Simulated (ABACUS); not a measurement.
# Ag (Fm-3m) in ABACUS: further runs, part 2 of 2

ABACUS 3.10.1. Earlier steps stand in the parts before.

## (6) Equation of state, BLYP, 17.05 Å³/atom

run_abacus.py reads:

```python
"""ABACUS run from a structure file: ASE reads it, the script writes STRU, KPT and INPUT."""
import re
import subprocess
from ase.io import read
from ase.units import Bohr

atoms = read("POSCAR")
atoms = atoms[(-atoms.numbers).argsort(kind="stable")]  # ABACUS lists atoms element by element
pseudo = {'Ag': '47_Ag_19_1.9_2.5_pbe_n_v1.0.upf'}
orbital = {'Ag': 'Ag_confined-atom_7au_3s2p2d1f.orb'}
magmoms = None
kmesh = [10, 10, 10]
params = {
    'suffix': 'Ag',
    'calculation': 'scf',
    'basis_type': 'lcao',
    'pseudo_dir': './',
    'orbital_dir': './',
    'symmetry': 1,
    'dft_functional': 'GGA_X_B88+GGA_C_LYP',
    'ecutwfc': 100,
    'pseudo_rcut': 10,
    'nspin': 1,
    'nbands': 14,
    'ks_solver': 'genelpa',
    'smearing_method': 'fd',
    'smearing_sigma': 0.00367493,
    'scf_thr': 1e-07,
    'scf_nmax': 100,
    'mixing_type': 'broyden',
    'mixing_beta': 0.7,
    'cal_force': 1,
    'cal_stress': 1,
    'out_mul': 1,
}

symbols = atoms.get_chemical_symbols()
elements = list(dict.fromkeys(symbols))
lines = ["ATOMIC_SPECIES"] + [f"{e} {atoms.get_masses()[symbols.index(e)]:.4f} {pseudo[e]}" for e in elements]
if orbital:
    lines += ["", "NUMERICAL_ORBITAL"] + [orbital[e] for e in elements]
lines += ["", "LATTICE_CONSTANT", f"{1 / Bohr:.10f}", "", "LATTICE_VECTORS"]
lines += [" ".join(f"{x:.10f}" for x in v) for v in atoms.cell]
lines += ["", "ATOMIC_POSITIONS", "Direct"]
for e in elements:
    lines += ["", e, "0.0", str(symbols.count(e))]
    for i, p in enumerate(atoms.get_scaled_positions(wrap=False)):
        if symbols[i] == e:
            mag = "" if magmoms is None else " mag " + " ".join(str(x) for x in (magmoms[i] if isinstance(magmoms[i], list) else [magmoms[i]]))
            lines.append(" ".join(f"{x:.10f}" for x in p) + " 1 1 1" + mag)
open("STRU", "w").write("\n".join(lines) + "\n")
open("KPT", "w").write("K_POINTS\n0\nGamma\n%d %d %d 0 0 0\n" % tuple(kmesh))
open("INPUT", "w").write("INPUT_PARAMETERS\n" + "".join(f"{k:<20s}{v}\n" for k, v in params.items()))

done = subprocess.run(['mpirun', '-np', '4', 'abacus'])
if done.returncode:
    raise SystemExit(done.returncode)
log = open("OUT.Ag/running_scf.log").read()
print("final energy (eV):", re.findall(r"FINAL_ETOT_IS (\S+)", log))
```

POSCAR reads:

```
Ag
1.0
    0.0000000000      2.0427500000      2.0427500000
    2.0427500000      0.0000000000      2.0427500000
    2.0427500000      2.0427500000      0.0000000000
Ag
1
Direct
    0.0000000000      0.0000000000      0.0000000000
```

Potentials or basis: SPMS ONCV 1.0 PBE, DZP LCAO (the cutoffs set its grid).

Command:

```
$ OMP_NUM_THREADS=1 python run_abacus.py > log
```

Hardware: 4 MPI ranks of Intel Xeon Platinum 8375C at 2.90GHz (Ice Lake), shared host.

The run converged. Its results:

```
Free energy            : -4044.0256 eV
Pressure               : 13.0 GPa
Band gap on the k mesh : none (metal or under the smearing width)
```

Caveat: the atomic orbitals were generated for these runs and aren't a published set; the potentials were made for another functional, which shifts forces and pressure; the basis of atomic orbitals isn't converged, which shifts pressures, moduli and gaps.

## (7) Equation of state, BLYP, 17.39 Å³/atom (volume scaled by 1.02)

run_abacus.py is that of step 6.

POSCAR reads:

```
Ag
1.0
    0.0000000000      2.0562785400      2.0562785400
    2.0562785400      0.0000000000      2.0562785400
    2.0562785400      2.0562785400      0.0000000000
Ag
1
Direct
    0.0000000000      0.0000000000      0.0000000000
```

Command:

```
$ OMP_NUM_THREADS=1 python run_abacus.py > log
```

Hardware: 4 MPI ranks of Intel Xeon Platinum 8375C at 2.90GHz (Ice Lake), shared host.

It converged, with:

| Item | Value |
| --- | --- |
| Free energy | -4044.0504 eV |
| Pressure | 10.4 GPa |
| Band gap on the k mesh | none (metal or under the smearing width) |

Caveat: the atomic orbitals were generated for these runs and aren't a published set; the potentials were made for another functional, which shifts forces and pressure; the basis of atomic orbitals isn't converged, which shifts pressures, moduli and gaps.

## (8) Equation of state, BLYP, 17.73 Å³/atom (volume scaled by 1.04)

run_abacus.py is that of step 7.

POSCAR reads:

```
Ag
1.0
    0.0000000000      2.0696313722      2.0696313722
    2.0696313722      0.0000000000      2.0696313722
    2.0696313722      2.0696313722      0.0000000000
Ag
1
Direct
    0.0000000000      0.0000000000      0.0000000000
```

Command:

```
$ OMP_NUM_THREADS=1 python run_abacus.py > log
```

Hardware: 4 MPI ranks of Intel Xeon Platinum 8375C at 2.90GHz (Ice Lake), shared host.

The run converged. Its results:

- Free energy: -4044.0699 eV
- Pressure: 8.1 GPa
- Band gap on the k mesh: none (metal or under the smearing width)

Caveat: the atomic orbitals were generated for these runs and aren't a published set; the potentials were made for another functional, which shifts forces and pressure; the basis of atomic orbitals isn't converged, which shifts pressures, moduli and gaps.

## (9) Equation of state, BLYP, 18.07 Å³/atom (volume scaled by 1.06)

run_abacus.py is that of step 8.

POSCAR reads:

```
Ag
1.0
    0.0000000000      2.0828140930      2.0828140930
    2.0828140930      0.0000000000      2.0828140930
    2.0828140930      2.0828140930      0.0000000000
Ag
1
Direct
    0.0000000000      0.0000000000      0.0000000000
```

Potentials or basis: SPMS ONCV 1.0 PBE, DZP LCAO (the cutoffs set its grid).

Command:

```
$ OMP_NUM_THREADS=1 python run_abacus.py > log
```

The run converged. Its results:

```yaml
Free_energy: -4044.0849 eV
Pressure: 6.1 GPa
Band_gap_on_the_k_mesh: none (metal or under the smearing width)
```

Caveat: the atomic orbitals were generated for these runs and aren't a published set; the potentials were made for another functional, which shifts forces and pressure; the basis of atomic orbitals isn't converged, which shifts pressures, moduli and gaps.

## (10) Equation of state, BLYP

This step only gathers the single runs of the series.

Results:

```yaml
Equilibrium_volume: "19.37 Å³/atom (rough: see the caveat)"
Bulk_modulus: 71 GPa (rough)
```

Energy against volume, from the lowest point:
```
volume (Å³/atom)  energy (meV/atom)
          16.025             171.72
          16.366             127.19
          16.707              89.97
          17.048              59.30
          17.389              34.53
          17.730              15.01
          18.071               0.00
```

Caveat: the atomic orbitals were generated for these runs and aren't a published set; the minimum lies near or beyond the end of the volumes run; the potentials were made for another functional, which shifts forces and pressure; the basis of atomic orbitals isn't converged, which shifts pressures, moduli and gaps.
